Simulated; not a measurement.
LuOI (from a published structure), relaxed with r2SCAN+rVV10. The symmetry is P4/nmm (No. 129, tetragonal); conventional cell a = 3.843 Å, c = 9.152 Å, 22.52 Å³ an atom. Lu has 4 O at 2.20 Å and 4 I at 3.30 Å; I has 4 Lu at 3.30 Å; O has 4 Lu at 2.20 Å.

```cif
data_structure
_symmetry_space_group_name_H-M 'P4/nmm:1'
_symmetry_Int_Tables_number 129
_cell_length_a 3.8429
_cell_length_b 3.8429
_cell_length_c 9.1516
_cell_angle_alpha 90.000
_cell_angle_beta 90.000
_cell_angle_gamma 90.000
_cell_volume 135.15
loop_
_atom_site_label
_atom_site_type_symbol
_atom_site_symmetry_multiplicity
_atom_site_Wyckoff_symbol
_atom_site_fract_x
_atom_site_fract_y
_atom_site_fract_z
_atom_site_occupancy
Lu1 Lu 2 c 0.00000 0.50000 0.38392 1
I1 I 2 c 0.50000 0.00000 0.17868 1
O1 O 2 b 0.00000 0.00000 0.50000 1
```

The questions ask for values computed with a PAW code on this geometry. Computed at 0 K without zero-point motion; spin polarisation is off.

Given (6×6×4 mesh): r2SCAN gives an indirect gap of 3.68 eV, from Γ–X (0.80 of the way from Γ) to M; the least direct gap is 4.05 eV at Γ.

(1) What does DDH-PBE0 give for the gap (4×4×2 mesh)?

(2) Estimate the gap with PBE0 on 4×4×2.

(3) How does the gap change from r2SCAN to Hartree-Fock (4×4×2)?

(4) Order these levels by the gap that they give, smallest first.
A. PBE
B. HSE06
C. r2SCAN
D. LDA
E. DDH-PBE0
F. PBE0
G. Hartree-Fock

## Answers

(1) With DDH-PBE0 the valence top lies at Γ–X (0.80 of the way from Γ) and the conduction bottom at M, 4.58 eV higher; the smallest vertical gap, at Γ, is 4.92 eV. The share of exact exchange is 0.201. The gap differs by +0.90 eV from r2SCAN's.

(2) PBE0 gives an indirect gap of 4.91 eV, from Γ–X (0.80 of the way from Γ) to M; the least direct gap is 5.28 eV at Γ. The gap differs by +1.23 eV from r2SCAN's.

(3) The Hartree-Fock gap is indirect, 10.18 eV (Γ–X (0.80 of the way from Γ) to M), below the direct gap of 10.93 eV at Γ. The gap differs by +6.50 eV from r2SCAN's.

(4) D (3.08 eV), A (3.26 eV), C (3.68 eV), B (4.20 eV), E (4.58 eV), F (4.91 eV), G (10.18 eV).

No spin-orbit coupling is included; it can move band edges with weight on the heavy atoms by tenths of an eV.

Where an edge lies off the special points, it is a point of the mesh or the k point where a search put PBE's edge or least direct gap, reused for the other functionals, whose own edges may lie a little apart.

The meshes of the hybrids are coarse, so their gaps aren't converged to the digits shown.
